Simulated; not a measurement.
**YN: frozen-core PAW against all-electron methods**

```xyz
2
Lattice="-0.0979 2.3994 2.3994 2.3994 -0.0979 2.3994 2.3994 2.3994 -0.0979" Properties=species:S:1:pos:R:3 pbc="T T T"
Y     0.0000    0.0000    0.0000
N     2.3504    2.3504    2.3504
```

Atoms are numbered in the order listed.

The cell is the one relaxed in the Materials Project (mp-2114), not relaxed further here; entries there can be hypothetical. The listed cell was then made from it by scaling, straining or moving an atom.

Levels of theory: DFT, r2SCAN, PAW with the program's default frozen-core files, scalar-relativistic; DFT, r2SCAN, all-electron PAW with datasets made for the crystal, scalar-relativistic; DFT, r2SCAN, all-electron LAPW, scalar-relativistic.

For PAW: a Γ-centred 13×13×13 k mesh, Fermi–Dirac smearing of 0.08 eV, cutoff 500 eV, no spin polarisation; the PAW files were made with PBE, and the program remakes their frozen cores for this functional. The crystal-made all-electron datasets (AE datasets) take a cutoff of 280 eV at this cell. LAPW targets a basis error of 0.25 meV/atom. The runs share mesh, smearing and spin set-up. Plane-wave (PAW) pressures include the program's estimate of the Pulay term.

Stress and pressure are positive in compression.

The change that made this cell: equal xy, yz and zx engineering shear strains of -4 %.

No spin–orbit coupling: at heavy atoms the gradients can be off by tens of per cent for that reason.

```csv
quantity,PAW,AE datasets,LAPW
pressure (GPa),-0.08,-0.06,-0.08
stress yz (GPa),4.80,4.80,4.80
stress xz (GPa),4.80,4.80,4.80
stress xy (GPa),4.80,4.80,4.80
band gap (eV),0.414,0.414,0.414
field gradient Vzz at Y1 (10²¹ V/m²),2.47,2.45,–
field gradient Vzz at N2 (10²¹ V/m²),-0.37,-0.36,–
```

Run times: 3 timed runs behind this (inputs of 2 atoms) took 5.7 to 42 s of wall time each, on one thread (processor not recorded). The program was a development build.
